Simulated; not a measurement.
# HgTe: stacking-fault energy from two polytypes

Method: DFT PBE, scalar-relativistic, plane waves, PAW. All cells share a 420 eV cutoff and Γ-centred k meshes spaced at most about 0.3 Å⁻¹ (about 0.25 or finer for metals, 2π included). No spin polarisation.

All energies are static (0 K, no zero-point motion).

```json
{"form": "zinc blende", "space group": "F-43m (No. 216)", "cell": "a = 6.652 Å", "V (Å³/atom)": "36.80", "gap on mesh (eV)": "0", "source": "COD"}
{"form": "wurtzite", "space group": "P6_3mc (No. 186)", "cell": "a = 4.698 Å, c = 7.713 Å", "V (Å³/atom)": "36.86", "gap on mesh (eV)": "0", "source": "invented"}
```

Question: Is the cubic or the hexagonal stacking preferred, and by what margin?

Answer: The zinc blende form, by 8.5 meV/atom. The wurtzite cell has c/a = 1.642, above the ideal 1.633.

Question: Estimate the energy of an intrinsic stacking fault in the zinc blende form, counting only the coupling of neighbouring layers.

Answer: Give each double layer a label, c where its two neighbours sit on different positions and h where they sit on the same. The zinc blende form is all c and the wurtzite form all h, so turning one layer from c to h costs the energy difference per pair of atoms: 8.5 × 2 = 17.0 meV. An intrinsic fault (…ABC|BCA…) holds two h layers, a twin boundary one. One pair of atoms covers A = (√3/2)·a² with a = 4.704 Å (the cubic edge over √2), so A = 19.163 Å². Then γ = 2 × 17.0 meV / 19.163 Å² = 1.77 meV/Å², and with 1 meV/Å² = 16.022 mJ/m² that is 28 mJ/m². A twin boundary costs about half, 14 mJ/m². Couplings to farther layers and the strain of holding the other stacking on the host's lattice are left out.

Spin–orbit coupling, which can matter for Hg and Te, is left out.
